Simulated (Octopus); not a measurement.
# HfTe2 (P-3m1) in Octopus: reference runs

How does HfTe2 come out in PBEsol? The cell is run as given.

All numbers are computed with Octopus 16.4; they aren't measurements. Logs are shortened: lines on timing, memory, paths and dates and some standing lists are left out, and cuts for length are marked.

**1. Starting point**

Symmetry: P-3m1, No. 164, trigonal system. Conventional cell: a = 3.992 Å, b = 3.992 Å, c = 7.032 Å, α = 90.00°, β = 90.00°, γ = 120.00°. Hf (site symmetry -3m) has 6 Te at 2.89 Å as nearest neighbours. Te (site symmetry 3m) is surrounded by 3 Hf at 2.89 Å.

The cell is a database's computed one.

**2. Single point, PBEsol**

File inp:

```
CalculationMode = gs
UnitsOutput = eV_Angstrom
PeriodicDimensions = 3
ExperimentalFeatures = yes
PseudopotentialSet = pseudodojo_pbesol
%LatticeParameters
 1*angstrom | 1*angstrom | 1*angstrom
%
%LatticeVectors
 3.9924001523 | 0 | 0
 -1.9962000762 | 3.457519954 | 0
 0 | 0 | 7.03236271
%
%ReducedCoordinates
 "Hf" | 0 | 0 | 0
 "Te" | 0.6666666667 | 0.3333333333 | 0.75269935
 "Te" | 0.3333333333 | 0.6666666667 | 0.24730065
%
%Spacing
 0.12476250*angstrom | 0.12476250*angstrom | 0.12557791*angstrom
%
DerivativesOrder = 8
%KPointsGrid
 8 | 8 | 4
%
KPointsUseSymmetries = yes
XCFunctional = gga_x_pbe_sol + gga_c_pbe_sol
SmearingFunction = fermi_dirac
Smearing = 0.05*eV
ExtraStates = 9
Eigensolver = chebyshev_filter
ConvRelDens = 3e-7
MaximumIter = 120
```

Potentials or basis: pseudodojo_pbesol (PseudoDojo 0.4, PBEsol).

Started as:

```console
$ OMP_NUM_THREADS=1 octopus > out.log
```

out.log:

```text
Running octopus

[... 13 lines left out ...]

Input: [AllElectronType = no]
Input: [PseudopotentialSet = pseudodojo_pbesol]
Reading Coordinates from ReducedCoordinates block

****************************** Species *******************************
  Species 'Hf'
    type             : pseudopotential
    file             : 'Hf.upf'
    file format      : UPF2
    valence charge   : 12.0
    atomic number    :  72
    form on file     : kleinman-bylander
    lmax             : 3
    llocal           : -1
    projectors per l : 2
    total projectors : 8
    application form : kleinman-bylander
    orbitals         : 10
    bound orbitals   : 10

  Species 'Te'
    type             : pseudopotential
    file             : 'Te.upf'
    file format      : UPF2
    valence charge   : 16.0
    atomic number    :  52
    form on file     : kleinman-bylander
    lmax             : 2
    llocal           : -1
    projectors per l : 2
    total projectors : 6
    application form : kleinman-bylander
    orbitals         :  9
    bound orbitals   :  9

**********************************************************************

***************************** Symmetries *****************************
Space group No.  164
International: P-3m1
Schoenflies: D3d^3
Info: The system has    12 symmorphic symmetries that can be used.
  Index                Rotation matrix                      Fractional translations
    1 :     1   0   0     0   1   0     0   0   1      0.000000    0.000000    0.000000
    2 :    -1   0   0     0  -1   0     0   0  -1      0.000000    0.000000    0.000000
    3 :     0   1   0    -1  -1   0     0   0   1      0.000000    0.000000    0.000000
    4 :     0  -1   0     1   1   0     0   0  -1      0.000000    0.000000    0.000000
    5 :    -1  -1   0     1   0   0     0   0   1      0.000000    0.000000    0.000000
    6 :     1   1   0    -1   0   0     0   0  -1      0.000000    0.000000    0.000000
    7 :     0   1   0     1   0   0     0   0  -1      0.000000    0.000000    0.000000
    8 :     0  -1   0    -1   0   0     0   0   1      0.000000    0.000000    0.000000
    9 :     1   0   0    -1  -1   0     0   0  -1      0.000000    0.000000    0.000000
   10 :    -1   0   0     1   1   0     0   0   1      0.000000    0.000000    0.000000
   11 :    -1  -1   0     0   1   0     0   0  -1      0.000000    0.000000    0.000000
   12 :     1   1   0     0  -1   0     0   0   1      0.000000    0.000000    0.000000
Info: The system also has     0 nonsymmorphic symmetries (not used for electrons).
**********************************************************************

Input: [CurvMethod = curv_affine]
Input: [DerivativesStencil = stencil_stargeneral]

****************************** Lattice *******************************
  Lattice Vectors [A]
    3.992400    0.000000    0.000000
   -1.996200    3.457520    0.000000
    0.000000    0.000000    7.032363
  Cell volume =            97.0734 [A^3]
  Reciprocal-Lattice Vectors [A^-1]
    1.573786    0.908626   -0.000000
    0.000000    1.817252    0.000000
    0.000000   -0.000000    0.893467
  Cell angles [degree]
    alpha =   90.000
    beta  =   90.000
    gamma =  120.000
**********************************************************************

Checking if the generated full k-point grid is symmetric

    35 k-points generated from parameters :
 ---------------------------------------------------
    n =    8    8    4

    s1  =  0.00  0.00  0.00

   index |      weight  |             coordinates              |
       1 |     0.003906 |    0.000000    0.000000    0.000000  |
       2 |     0.023438 |    0.125000    0.000000    0.000000  |
       3 |     0.007812 |    0.000000    0.000000    0.250000  |
[... 90 lines left out ...]
    local part     =  1.2 A
    non-local part =  1.5 A
    orbitals       =  5.1 A

Input: [RelativisticCorrection = non_relativistic]
[... 11 lines left out ...]
      Block       2 contains       4 states:       5 -       8
      Block       3 contains       4 states:       9 -      12
      Block       4 contains       4 states:      13 -      16
      Block       5 contains       4 states:      17 -      20
      Block       6 contains       4 states:      21 -      24
      Block       7 contains       4 states:      25 -      28
      Block       8 contains       3 states:      29 -      31
Info: Ground-state allocation done.
Info: Could not find 'restart/gs' directory for restart.
[... 18 lines left out ...]
** Warning:
**   Cannot do LCAO for all states because there are not enough atomic orbitals.
**   Required: 31. Available: 28. 3 orbitals will be randomized.

Info: Unnormalized total charge =     44.010396
Info: Renormalized total charge =     44.000000

** Warning:
**   Symmetrization discrepancy ratio (scalar) =  3.53915E-06

Info: Setting up Hamiltonian.
Info: Performing initial LCAO calculation with     28 orbitals.
Info: Getting Hamiltonian matrix elements.

Eigenvalues [eV]
 #st  Spin   Eigenvalue      Occupation
#k =       1, k = (  0.000000,  0.000000,  0.000000)
   1   --   -57.448495       2.000000
   2   --   -32.099864       2.000000
   3   --   -32.099727       2.000000
   4   --   -32.098404       2.000000
   5   --   -32.098279       2.000000
   6   --   -32.080100       2.000000
[... 20 lines left out ...]
  27   --     9.132667       0.000000
  28   --     9.490022       0.000000
#k =       2, k = (  0.125000,  0.000000,  0.000000)
   1   --   -57.435494       2.000000
   2   --   -31.784391       2.000000
   3   --   -31.783242       2.000000
   4   --   -31.770847       2.000000
   5   --   -31.770178       2.000000
   6   --   -31.368370       2.000000
[... 20 lines left out ...]
  27   --     9.589677       0.000000
  28   --    10.303090       0.000000
[... 33 further k-points ...]
Fermi energy =     7.769299 eV
Generating random wavefunctions for states       29 and above
Orthogonalizing wavefunctions.
Info: Ground-state restart information will be written to 'restart/gs'.
Info: SCF using complex wavefunctions.
Info: Starting SCF iteration.

** Warning:
**   Symmetrization discrepancy ratio (scalar) =  7.04105E-03

*********************** SCF CYCLE ITER #    1 ************************
 etot  = -7.24756089E+03 abs_ev   =  1.61E+02 rel_ev   =  1.75E-01
 ediff =        2.66E+02 abs_dens =  1.88E+00 rel_dens =  4.27E-02
Matrix vector products: 875
Converged eigenvectors: 0

#  State  KPoint  Eigenvalue [eV]  Occupation    Error
      1       1      -57.450707    2.000000   ( 1.4E-06)
      1       3      -57.450707    2.000000   ( 2.3E-06)
      1       9      -57.450707    2.000000   ( 1.5E-05)
      1       2      -57.450491    2.000000   ( 2.8E-06)
      1       6      -57.450491    2.000000   ( 4.3E-06)
      1       5      -57.450491    2.000000   ( 4.6E-06)
      1      13      -57.450491    2.000000   ( 1.8E-05)
      1       4      -57.450121    2.000000   ( 7.7E-06)
[... 23 lines left out ...]
     31      25       15.492296    0.000000   ( 2.0E-01)
     31       6       15.657906    0.000000   ( 2.2E-01)
     31      24       15.703934    0.000000   ( 1.5E-01)
     31      10       15.760857    0.000000   ( 2.0E-01)
     31      32       15.841891    0.000000   ( 2.2E-01)
     31       2       16.282263    0.000000   ( 1.9E-01)
     31      29       16.392737    0.000000   ( 1.9E-01)
     31      34       17.135371    0.000000   ( 2.0E-01)

Density of states:

-----------------------%----------------------------------------------
-----------------------%----------------------------------------------
-----------------------%----------------------------------------------
-----------------------%----------------------------------------------
-----------------------%----------------------------------------------
-----------------------%----------------------------------------------
-----------------------%----------------------------------------------
-----------------------%-----%----------------------------------------
-----------------------%-----%-----------------%-------%--------------
%----------------------%-----%-----------------%-----%%%%-%%%%%%%%-%--
                                                         ^

Fermi energy =     4.667383 eV

**********************************************************************

*********************** SCF CYCLE ITER #    2 ************************
 etot  = -7.23921067E+03 abs_ev   =  3.91E+00 rel_ev   =  4.27E-03
 ediff =        3.07E-01 abs_dens =  7.83E-01 rel_dens =  1.78E-02
Matrix vector products: 875
Converged eigenvectors: 0
[... 175 lines left out ...]
*********************** SCF CYCLE ITER #   17 ************************
 etot  = -7.23351624E+03 abs_ev   =  3.89E-05 rel_ev   =  4.23E-08
 ediff =        1.49E-06 abs_dens =  4.94E-06 rel_dens =  1.12E-07
Matrix vector products: 875
Converged eigenvectors: 71

#  State  KPoint  Eigenvalue [eV]  Occupation    Error
      1       1      -58.453331    2.000000   ( 1.7E-08)
      1       3      -58.453331    2.000000   ( 2.5E-08)
      1       9      -58.453331    2.000000   ( 2.5E-08)
      1       2      -58.453136    2.000000   ( 2.5E-08)
      1       6      -58.453136    2.000000   ( 2.5E-08)
      1       5      -58.453136    2.000000   ( 2.2E-08)
      1      13      -58.453136    2.000000   ( 2.2E-08)
      1       4      -58.452802    2.000000   ( 2.0E-08)
[... 23 lines left out ...]
     31      23       12.891296    0.000000   ( 1.9E-02)
     31      12       12.999036    0.000000   ( 1.3E-02)
     31      35       13.011683    0.000000   ( 1.4E-02)
     31       2       13.036159    0.000000   ( 6.6E-03)
     31      28       13.130944    0.000000   ( 1.7E-02)
     31      29       13.306246    0.000000   ( 1.1E-02)
     31       1       13.414626    0.000000   ( 5.7E-02)
     31      18       13.444722    0.000000   ( 1.0E-02)

Density of states:

--------------------------%-------------------------------------------
--------------------------%-------------------------------------------
--------------------------%-------------------------------------------
--------------------------%-------------------------------------------
--------------------------%-------------------------------------------
--------------------------%-------------------------------------------
--------------------------%-------------------------------------------
--------------------------%---%---------------------------------------
--------------------------%---%-------------------%-------%-----%-----
%-------------------------%---%-------------------%-----%%%%-%%%%%%%%-
                                                            ^

Fermi energy =     4.524531 eV

**********************************************************************

Info: SCF converged in   17 iterations

** Warning:
**   Some of the states are not fully converged!

Info: Number of matrix-vector products:      14875
Info: Finished writing information to 'restart/gs'.

Octopus emitted 21 warnings.
```

Wall time 11 min (1 thread of AMD EPYC 9R45 (Zen 5), shared host); peak memory 2.6 GiB.

What came out:

| Quantity | Value |
| --- | --- |
| Free energy | -7233.5225 eV |
| Largest force | 0.012 eV/Å |
| Band gap on the k mesh | none (metal or under the smearing width) |

Forces on the atoms (eV/Å):
```
Hf   0.000  0.000  0.000
Te   0.000  0.000  0.012
Te   0.000  0.000 -0.012
```

Levels at points of the mesh, in eV from the Fermi level:
```csv
k point,band 20,band 21,band 22,band 23,band 24,band 25
"(0.00, 0.00, 0.00)",-0.21,0.31,0.31,0.85,0.88,0.88
"(0.00, 0.00, 0.50)",-2.15,0.18,0.18,0.87,0.87,1.33
"(0.50, 0.00, 0.00)",-2.32,-2.19,-1.27,0.11,2.33,2.33
"(0.50, 0.00, 0.50)",-2.32,-1.32,-1.04,-0.08,2.33,2.34
```

 Spin-orbit coupling is left out, which matters for the levels of Hf, Te.
